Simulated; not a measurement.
The system is ZrSe3.

```xyz
8
Lattice="5.4109 0.0000 0.0000 0.0000 3.7488 0.0000 -1.2294 0.0000 9.3636" Properties=species:S:1:pos:R:3 pbc="T T T"
Zr    3.4459    2.8116    3.2211
Zr    0.7356    0.9372    6.1425
Se   -0.4156    2.8116    7.7812
Se    4.5971    0.9372    1.5825
Se    1.9280    2.8116    7.7344
Se    2.2535    0.9372    1.6293
Se    0.7395    2.8116    4.1762
Se    3.4420    0.9372    5.1875
```

```yaml
Program: an electronic-structure code
Task: relaxation of cell and atoms
Functional: PBEsol
Potentials_or_basis: built-in PAW
Cutoff: "420 eV (not typed: the program's choice for these potentials)"
k_mesh: 5 × 7 × 3
Occupations: fermi-dirac, width 0.05 eV
Spin: no spin polarisation
```

At the start: volume 23.74 Å³/atom.

Task: How do energy, volume and symmetry change on relaxing?

Result: It ends after 5 steps and the volume is 23.44 Å³/atom (-1.3 %); space group P2_1/m (No. 11, to 0.05 Å).

The path:
```tsv
step	energy change (eV)	largest force (eV/Å)	volume (Å³)
1	0.0000	0.2733	189.94
2	-0.0245	0.0793	187.46
3	-0.0272	0.0285	187.51
4	-0.0276	0.0058	187.54
5	-0.0273	0.0058	187.54
```

Final structure:
```xyz
8
Lattice="5.3338 0.0000 0.0011 0.0000 3.7250 0.0000 -1.2100 0.0000 9.4391" Properties=species:S:1:pos:R:3 pbc="T T T"
Zr    3.3959    2.7937    3.2419
Zr    0.7279    0.9312    6.1983
Se   -0.4432    2.7937    7.8255
Se    4.5670    0.9312    1.6147
Se    1.9343    2.7937    7.7784
Se    2.1895    0.9312    1.6617
Se    0.7266    2.7937    4.2066
Se    3.3972    0.9312    5.2336
```

Caveat: the plane-wave basis is chosen anew once the cell has moved, so the energies of steps on either side of that aren't comparable; this functional lacks dispersion, which binds the layers, so the pressure and a relaxed spacing across them are unreliable; the PAW data sets come from PBE, with cores solved anew for the run's functional, which leaves a small shift of forces and pressure.

The PBEsol cell relaxation behind this (8 atoms in its input) took 59 s of wall time on 4 threads of Arm Neoverse V1, with a peak memory of 0.82 GiB. Command: `dft run input.yaml --threads 4 --pin off --max-ram 11264MiB --backend cpu --events-out ev --progress --plain --runs-dir out`. The host was shared, and the program was a development build.
